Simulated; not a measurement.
**Gradients around a point defect in Cu8SiSe6 with Sb replacing Se**

Defect: Sb replacing Se, cell charge -1, 30 atoms; a cell of Cu8SiSe6 (space group Pmn2_1) built from an entry of the Crystallography Open Database (COD), with the ions relaxed around the defect (PBE).

Space group Pm (No. 6); a = 7.2185, b = 7.2835, c = 10.2281 Å.

| site | Wyckoff | site symmetry | x | y | z |
| --- | --- | --- | --- | --- | --- |
| Si1 | 1a | m | 0.7267 | 0.0000 | 0.4951 |
| Si2 | 1b | m | 0.2376 | 0.5000 | 0.9952 |
| Cu3 | 2c | 1 | 0.9364 | 0.8308 | 0.8373 |
| Cu4 | 2c | 1 | 0.1276 | 0.6993 | 0.3573 |
| Cu7 | 2c | 1 | 0.8888 | 0.7671 | 0.1560 |
| Cu8 | 2c | 1 | 0.0740 | 0.7350 | 0.6180 |
| Cu11 | 1a | m | 0.2357 | 0.0000 | 0.4983 |
| Cu12 | 1b | m | 0.7115 | 0.5000 | 0.0474 |
| Cu13 | 2c | 1 | 0.5630 | 0.8244 | 0.8090 |
| Cu14 | 2c | 1 | 0.5426 | 0.7023 | 0.2312 |
| Cu17 | 1a | m | 0.3648 | 0.0000 | 0.9699 |
| Cu18 | 1b | m | 0.5774 | 0.5000 | 0.4599 |
| Se19 | 1a | m | 0.4901 | 0.0000 | 0.3521 |
| Se20 | 1b | m | 0.4926 | 0.5000 | 0.8681 |
| Se21 | 1a | m | 0.2192 | 0.0000 | 0.7357 |
| Se22 | 1b | m | 0.8035 | 0.5000 | 0.2879 |
| Se23 | 2c | 1 | 0.2427 | 0.7557 | 0.1221 |
| Se24 | 2c | 1 | 0.7322 | 0.7363 | 0.6120 |
| Se27 | 1a | m | 0.9714 | 0.0000 | 0.3501 |
| Se28 | 1b | m | 0.9711 | 0.5000 | 0.8796 |
| Sb | 1a | m | 0.7261 | 0.0000 | 0.0088 |
| Se30 | 1b | m | 0.2577 | 0.5000 | 0.5163 |

One atom of each set is listed; the run and its k-mesh use a cell of 30 atoms with edges of 7.28, 7.22, 10.23 Å.

Level of theory: DFT, PBE, plane waves and PAW, scalar-relativistic, 420 eV cutoff, Γ-centred 3×3×2 k-points, Fermi–Dirac smearing 0.01 eV, cell charge -1.

V_zz is the principal component of the electric field gradient with the largest magnitude, η = (V_xx − V_yy)/V_zz and C_Q = eQV_zz/h.

Moments used: Q(121Sb) = -543.0 mb; Q(63Cu) = -220.0 mb. A dash for C_Q marks nuclei without such a moment.

The last gradient column comes from a run on the pure host: its own cell of 30 atoms at the same lattice, PBE, 4×4×3 k-points, ions relaxed with PBE. Small differences can come from the two k-meshes.

Question: What gradients do the nuclei at and around the defect feel?

Answer: The run is not spin-polarised.

| site | atoms alike | distance (Å) | V_zz (10²¹ V/m²) | η | C_Q (MHz) | V_zz (η) in the pure host |
| --- | --- | --- | --- | --- | --- | --- |
| Sb | 1 | 0.00 | 7.27 | 0.34 | -95.5 | Se 4.96 (0.20) |
| Cu7 | 2 | 2.55 | 1.49 | 0.86 | -7.91 | 1.63 (0.74) |
| Cu3 | 2 | 2.63 | 3.14 | 0.85 | -16.7 | 3.88 (0.30) |
| Cu17 | 1 | 2.64 | -2.61 | 0.87 | 13.9 | -1.89 (0.47) |
| Cu13 | 2 | 2.68 | 3.29 | 0.40 | -17.5 | 3.31 (0.32) |
| Cu14 | 2 | 3.41 | 2.28 | 0.41 | -12.1 | 3.31 (0.32) |
| Cu12 | 1 | 3.66 | -1.57 | 0.72 | 8.34 | -2.93 (0.97) |
| Se19 | 1 | 3.90 | 14.39 | 0.13 | – | 14.89 (0.26) |
| Se27 | 1 | 3.91 | 10.82 | 0.24 | – | 13.04 (0.13) |
| Se23 | 2 | 4.08 | 13.86 | 0.32 | – | 14.76 (0.26) |
| Se28 | 1 | 4.26 | 15.28 | 0.54 | – | 13.04 (0.13) |
| Se20 | 1 | 4.26 | 17.85 | 0.36 | – | 14.89 (0.26) |
| Se22 | 1 | 4.66 | 7.66 | 0.32 | – | 6.67 (0.04) |
| Si1 | 1 | 4.97 | 1.48 | 0.11 | – | 0.83 (0.30) |
| Si2 | 1 | 5.07 | -0.69 | 0.17 | – | 0.83 (0.30) |
| Cu11 | 1 | 6.13 | -4.00 | 0.92 | 21.3 | -2.93 (0.97) |
| Se30 | 1 | 7.08 | -3.75 | 0.91 | – | 4.96 (0.20) |

The nearest sites are listed, then the nearest (where missing) and the farthest of each element, and those where the tensor moves most: 17 of 22 sites, with |V_zz| up to 16.69 on the others.

Against the pure host, among the host's own atoms, the gradient tensor moves most on Se30 at 7.08 Å, by 8.70 along its most changed direction (V_zz from 4.96 to -3.75). On Cu3, Se22 and Si2 the largest value lies along another axis than in the host, so the two V_zz can't be compared directly.

The impurity has 7 Cu at 2.55–2.68 Å.

The defect repeats with the cell of 30 atoms, so it feels its images. Cu12, Se23, Se28, Se20, Se22, Si1 and Si2 and others lie about as near to a second image as to the first, so V_zz and η there (zeros too) aren't those beside a lone defect. The relaxation keeps the site symmetry m of the start, so the impurity can move only within its mirror plane; a start off the site could end lower. The gap on the mesh is only 0.14 eV, so the electronic state itself may be unsound. A uniform background compensates the cell's charge. Semilocal functionals underestimate gradients at Cu(I) with two or three neighbours, in Cu₂O by a fifth to nearly a half. Without spin–orbit coupling (the program notes it for Sb) the gradients can shift by some per cent, and by up to a factor of two as the program warns. With these PAW files V_zz is typically within 2 to 3 % of all-electron values, but misses above 10 % occur on Sb. With a gap of 0.1 eV on this mesh, small gradients can still move by 0.1 × 10²¹ V/m² or more as the k-mesh gets denser. Where η is near 1 the sign of V_zz means little.

The relaxation (13 steps) took 25 min of wall time (1.5 h of CPU time) and 4.4 GiB at its peak, on 4 threads of Arm Neoverse N1 (aarch64; 40 cores open to the job, memory cap 8.0 GiB, no GPU), a shared host with a load of 0.7 a core.
